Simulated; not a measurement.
PtRh: enthalpy against pressure

PtRh, R-3m, a = 2.726 Å, c = 13.302 Å. The structure is a Materials Project entry; whether it is the stable form wasn't checked. The program: PBEsol, PAW, 420 eV, Γ-centred 18×18×18 mesh on 2 atoms, Gaussian smearing 0.10 eV; no spin polarisation. Cell and atoms are relaxed at each pressure, and no other structure is tried, so the rows at high pressure may lie past a change of phase. y is the enthalpy over the state at zero pressure; there V0 = 14.272 Å³/atom. The pressures are the targets, met within 0.05 GPa.

```tsv
P (GPa)	y (eV/atom)
-3.0	-0.2686
0.0	0.0000
3.0	0.2658
8.0	0.7032
15.0	1.3047
30.0	?
60.0	4.9414
```

**Question.** Fit y = c1 P + c2 P² + c3 P³ to the other rows, say what c1 and c2 mean, and predict the missing value.

**Answer.** Least squares on the rows shown. y = 0.089051 P − 0.00014711 P² + 5.9243×10⁻⁷ P³. Since dH/dP = V, c1 is V0: 0.089051 eV/GPa × 160.2 = 14.266 Å³ against 14.272; c2 = −V0/(2B0) gives B0 = 303 GPa, where a Birch–Murnaghan fit to the volumes of the same runs (not shown) gives 292 GPa. At P = 30.0 the fit asked for gives 2.5551 eV/atom. The run gave 2.5569 eV/atom, so the fit is 0.0018 eV/atom too low, 0.035 % of the span of the series, against an rms of 0.00007 eV/atom on the fitted rows. With a term in P⁴ added, a fit to the same known rows predicts 2.5577 eV/atom, a smaller miss on the other side.

Spin–orbit coupling is left out, which can shift energies with elements as heavy as these.

Cost: 7 of the runs behind this (inputs of 2 atoms) took 58 to 92 s of wall time each (median 60 s), on one thread (processor not recorded). Of these: PBEsol cell relaxation, 92 s. The program was a development build.
